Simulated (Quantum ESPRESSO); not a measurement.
Runs of Quantum ESPRESSO 7.5 on BiBrO. Symmetry: P4/nmm, No. 129, tetragonal system. The conventional cell has a = 3.916 Å, b = 3.916 Å, c = 8.077 Å, α = 90.00°, β = 90.00°, γ = 90.00°. Around Bi (site symmetry 4mm) lie 4 O at 2.32 Å. Around Br (site symmetry 4mm) lie 4 Bi at 3.18 Å and 4 O at 3.42 Å. O (site symmetry -4m2) is surrounded by 4 Bi at 2.32 Å. 

```tsv
task	level	potentials or basis	cell	k mesh	cutoff (eV)	form of the LDA correlation	mesh quality	gap on the mesh (eV)	pressure (GPa)	largest force (eV/Å)
phonons	PBEsol	PseudoDojo 0.4.1 SR PBEsol standard	relaxed	2 × 2 × 2, shifted	1143	-	coarse	-	0.1	-
band structure	LDA	PseudoDojo 0.4.1 SR LDA standard	as given	7 × 7 × 4	1143	PW92	not flagged	2.05	(a)	(b)
phonons	LDA	JTH 2.0 LDA	relaxed	2 × 2 × 2, shifted	707	PW92	coarse	-	0.0	-
band structure	PBEsol	PseudoDojo 0.4.1 SR PBEsol standard	as given	7 × 7 × 4	1143	-	not flagged	2.08	0.4	0.25
```

Alike in all rows: no spin polarisation; smearing fermi-dirac 0.05 eV.

Question: Estimate the missing entries.

Answer: (a) -2.3; (b) 0.19.

Caveats: some runs use coarse meshes; the layers were relaxed without a dispersion term, so their spacing and the soft interlayer modes are unreliable (some runs); spin-orbit coupling is left out, which moves the levels of the heavy elements (some runs); spin-orbit coupling is left out, which as a rule narrows the gap of such compounds by several tenths of an eV (some runs); this functional lacks dispersion, which binds the layers, so the pressure and a relaxed spacing across them are unreliable (some runs); some levels on the path didn't converge (some runs).

A k mesh can miss the band edges, and the runs leave out spin-orbit coupling on Bi, Br.

Not every run made on this cell is shown here.

Wall times: LDA band structure (6 atoms), 6 min on 2 MPI ranks; PBEsol band structure (6 atoms), 6.1 min on 2 MPI ranks; LDA phonon run, 11 min on one thread; PBEsol phonon run, 31 min on one thread. They ran on various Arm Neoverse and Intel Xeon processors. This isn't a like-for-like benchmark. The hosts were shared, so the times are rough.
